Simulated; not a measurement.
WS2 (Tungstenite): the effect of Hubbard term

Crystal: WS2 (Tungstenite).

```xyz
6
Lattice="3.1800 0.0000 0.0000 -1.5900 2.7540 0.0000 0.0000 0.0000 12.5000" Properties=species:S:1:pos:R:3 pbc="T T T"
W     1.5900    0.9180    9.3750
W     0.0000    1.8360    3.1250
S     1.5900    0.9180    4.6875
S     0.0000    1.8360   10.9375
S     1.5900    0.9180    1.5625
S     0.0000    1.8360    7.8125
```

Alike in all runs:

| Item | Value |
| --- | --- |
| Program | unnamed code |
| Task | band structure |
| Functional | PBE |
| Potentials or basis | built-in PAW |
| Cutoff | 420 eV (not typed: the program's choice for these potentials) |
| k mesh | 10 × 10 × 3 |
| Occupations | fermi-dirac, width 0.05 eV |
| Spin | no spin polarisation |
| Path | [["G", "M", "K", "G", "A", "L", "H", "A"], ["L", "M"], ["K", "H"]] |
| Points for each segment of the path | 14 |
| Hubbard projectors | ortho-atomic (the default) |
| Double counting | fll (the default) |

```tsv
Hubbard term	pressure (GPa)
none	2.3
W d U = 1 eV	2.3
W d U = 2 eV	2.4
W d U = 3 eV	2.5
W d U = 4 eV	2.6
W d U = 5 eV	2.7
W d U = 6 eV	3.0
W d U = 8 eV	?
```

Problem. What does the run with Hubbard term W d U = 8 eV give?

Solution. Pressure 4.4 GPa.

Worked out: A parabola through the other rows of the pressure, of slope 0.289 GPa per eV there, extrapolates to 3.5 GPa, against the run's 4.4.

Caveats: this functional lacks dispersion, which binds the layers, so the pressure and a relaxed spacing across them are unreliable.

Wall times with 6 atoms in the input: PBE+U band structure (7 runs), 14 to 19 s each; PBE band structure, 16 s. They ran on 2 threads of Arm Neoverse V1. Launch command: `dft run input.yaml --threads 2 --pin off --max-ram 5632MiB --backend cpu --events-out ev --progress --plain --runs-dir out`. This isn't a like-for-like benchmark. The hosts were shared, so the times are rough. The program was a development build.
